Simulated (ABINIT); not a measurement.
Crystal: PIr2.

```
Ir P
1.0
     0.00000    2.76750    2.76750
     2.76750    0.00000    2.76750
     2.76750    2.76750    0.00000
Ir P
2 1
Direct
  0.75000 0.75000 0.75000
  0.25000 0.25000 0.25000
  0.00000 0.00000 0.00000
```

Base run:

```yaml
Program: ABINIT 10.8.3 (patched build)
Functional: RPBE
Potentials_or_basis: JTH PAW PBE v2.0
Cutoff: 544 eV
k_mesh: 8 × 8 × 8
Occupations: fermi-dirac, width 0.05 eV
Spin: no spin polarisation
```

Its results: band gap on the k mesh none (metal or under the smearing width); pressure 11.4 GPa.

Task: The run is repeated on the same cell with these changes: functional from RPBE to SOGGA. What comes out?

Result: Band gap on the k mesh none (metal or under the smearing width); pressure -2.7 GPa.

SOGGA binds more tightly than RPBE, so the same cell stands under less pressure.

Caveats: the PAW data sets were made with another functional, which shifts forces and pressure a little; spin-orbit coupling is left out, which moves the levels of the heavy elements.

Wall time of the runs with 3 atoms in the input: RPBE band structure, 75 s; SOGGA band structure, 76 s. They ran on one thread of AMD EPYC 9R14 (Zen 4). Launch command: `abinit run.abi > log 2>&1`. Each time covers all that its run computed. The hosts were shared with other jobs, which can slow a run.
